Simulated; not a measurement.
An input and the part of its output that reports the observables at the nuclei.

The start is a structure deposited in the COD.

```yaml
crystal:
  lattice:
    - [3.798, 0.0, 0.0]
    - [-1.899, 3.2891644836, 0.0]
    - [0.0, 0.0, 6.192]
  atoms:
    - { symbol: Zr, position: [0.0, 0.0, 0.0] }
    - { symbol: Se, position: [0.3333333333, 0.6666666667, 0.25] }
    - { symbol: Se, position: [0.6666666667, 0.3333333333, 0.75] }
kpoints:
  mp_grid: { grid: [8, 8, 5] }
scf:
  occupations: { method: fermi_dirac, width: 0.02 }
hamiltonian:
  xc: pbe
  pseudopotentials: { kind: paw, frozen_core: stored }
output:
  forces: true
  stress: true
  populations: true
  efg: { quadrupole_moments_barn: { Zr: -0.176 } }
relax:
  f_tol: 0.02
  max_steps: 60
```

```sh
dft run input.yaml --threads 1 --pin off --max-ram 3072MiB --backend cpu --events-out ev --progress --plain --runs-dir out
```

The run relaxes the ions first, and the block belongs to the relaxed positions.

Of the output, the block on the nuclei alone is shown; the set-up, the SCF iterations, energies, forces and stress are cut. One atom of each set with nearly equal values is shown.

```
--- PAW observables at the nuclei: V_zz in 10²¹ V/m², potentials from the cell's mean, atoms counted from 1 ---
  atom   1  Zr V_zz =    -2.454142   η = 0.0000   by run symmetry: allowed   C_q = +10.4440 MHz
            electrostatic potential = -5921.172054 V   contact ρ = none
  atom   2  Se V_zz =    +0.056269   η = 0.0000   by run symmetry: allowed
            electrostatic potential = -4711.129815 V   contact ρ = none
```

The relaxation (3 steps) took 6.7 s of wall time (6.6 s of CPU time) and 0.47 GiB at its peak, on 1 thread of Intel Xeon 6975P-C (Granite Rapids) (x86_64; 16 cores open to the job, memory cap 3.0 GiB, no GPU), a shared host with a load of 0.1 a core.

Without spin–orbit coupling (the program notes it for Zr) the gradients can shift by some per cent, and by up to a factor of two, as the program warns. With a gap of 0.3 eV on this mesh, small gradients can still move by 0.1 × 10²¹ V/m² or more as the k-mesh gets denser.
